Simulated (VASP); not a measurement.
**CaAs2Pd2 in VASP: convergence with ENCUT**

Input of the first run (ENCUT 200 eV); the others differ in this setting and in those tied to it:

The input INCAR:

```
SYSTEM = CaAs2Pd2
  PREC = Accurate
  ENCUT = 200
  EDIFF = 1E-7
  ISMEAR = 1
  SIGMA = 0.1
  LREAL = .False.
  LASPH = .True.
  NELM = 60
  ALGO = Normal
  ISIF = 2
  LWAVE = .False.
  LCHARG = .False.
```

KPOINTS

```
regular mesh
0
Gamma
  7 7 7
  0 0 0
```

POSCAR

```
CaAs2Pd2
1.0
   -2.1548951894      2.1548951894      5.1133625126
    2.1548951894     -2.1548951894      5.1133625126
    2.1548951894      2.1548951894     -5.1133625126
Pd As Ca
2 2 1
Direct
    0.2512900000      0.7507200000      0.5023020000
    0.7512830000      0.2509280000      0.4964910000
    0.6200130000      0.6175690000     -0.0009300000
    0.3758140000      0.3857870000      0.0038110000
   -0.0009860000      0.0014880000      0.0027780000
```

Potentials or basis: VASP PAW LDA potentials, release 64 (Pd, As, Ca_sv).

Run with:

```bash
$ cat potpaw_LDA.64/Pd/POTCAR potpaw_LDA.64/As/POTCAR potpaw_LDA.64/Ca_sv/POTCAR > POTCAR
$ mpirun -np 1 vasp_std > vasp.out
```

The cell isn't the ideal one: atoms moved at random, drawn with an rms of 0.02 Å.

The cell is a database's computed one.

Hardware: 1 thread of Intel(R) Xeon(R) Platinum 8559C (Emerald Rapids), on a shared host.

The values tried are 200 eV, 250 eV, 300 eV, 350 eV, 400 eV, 450 eV, 500 eV, 600 eV, 800 eV, loosest first. From which on does the largest force stay within 0.005 eV/Å of the tightest run that finished?

From 250 eV on.

```tsv
ENCUT	energy less the tightest run, at zero smearing (meV/atom)	largest force (eV/Å)	SCF cycles	CPU time (s)	peak memory (GiB)
200 eV	18.44	0.474	15	78	0.22
250 eV	-5.01	0.463	15	88	0.26
300 eV	-4.13	0.464	15	150	0.31
350 eV	-0.86	0.461	15	140	0.35
400 eV	0.01	0.459	15	190	0.41
450 eV	0.14	0.459	15	370	0.47
500 eV	0.04	0.459	15	450	0.56
600 eV	-0.02	0.460	15	430	0.64
800 eV	0.00	0.460	15	820	0.94
```

Against the tightest run, the energy stays within 1 meV/atom from 350 eV on. The tightest run that finished is the yardstick and may itself not be fully converged.
